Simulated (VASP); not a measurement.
The system is EuMg2Bi2.

```xyz
5
Lattice="4.7716 0.0000 0.0000 -2.3858 4.1323 0.0000 0.0000 0.0000 7.8365" Properties=species:S:1:pos:R:3 pbc="T T T"
Bi    0.0000    2.7549    5.8780
Bi    2.3858    1.3774    1.9585
Eu    0.0000    0.0000    0.0000
Mg    0.0000    2.7549    2.9183
Mg    2.3858    1.3774    4.9182
```

Base run:

```yaml
Program: VASP 6.6.1
Functional: r2SCAN
Potentials_or_basis: VASP PAW PBE potentials, release 64 (Bi_d, Eu, Mg)
Cutoff: 520 eV
k_mesh: 5 × 5 × 3
Occupations: tetrahedron
Spin: collinear spin, ferromagnetic start
Starting_moments: "[0.0, 0.0, 7.0, 0.0, 0.0] μB"
Hubbard_terms: Eu f U = 6 eV
```

Its results: band gap on the k mesh 0.87 eV, indirect (least direct gap 0.92 eV); pressure 0.8 GPa; net moment 7.00 μB per cell; site moments Bi -0.03; Eu +6.67; Mg -0.01 μB; largest force 0.069 eV/Å.

Problem. The run is repeated on the same cell with these changes: hubbard terms from Eu f U = 6 eV to Eu f U = 8 eV. What comes out?

Solution. Band gap on the k mesh 0.94 eV, indirect (least direct gap 0.98 eV); pressure 0.9 GPa; net moment 7.00 μB per cell; site moments Bi -0.03; Eu +6.68; Mg -0.01 μB; largest force 0.087 eV/Å.

Caveats: the PAW data sets were made with another functional, which shifts forces and pressure a little; spin-orbit coupling is left out, which as a rule narrows the gap of such compounds by several tenths of an eV; an odd mesh through Γ misses points on the zone boundary, where band edges often lie.

Cost: of two timed runs behind this (inputs of 5 atoms), the shorter needed 8.5 min of wall time and the longer 9.1 min, on one MPI rank of AMD EPYC 9R45 (Zen 5). Launch command: `mpirun -np 1 vasp_std > vasp.out`. The hosts were shared with other jobs, which can slow a run.
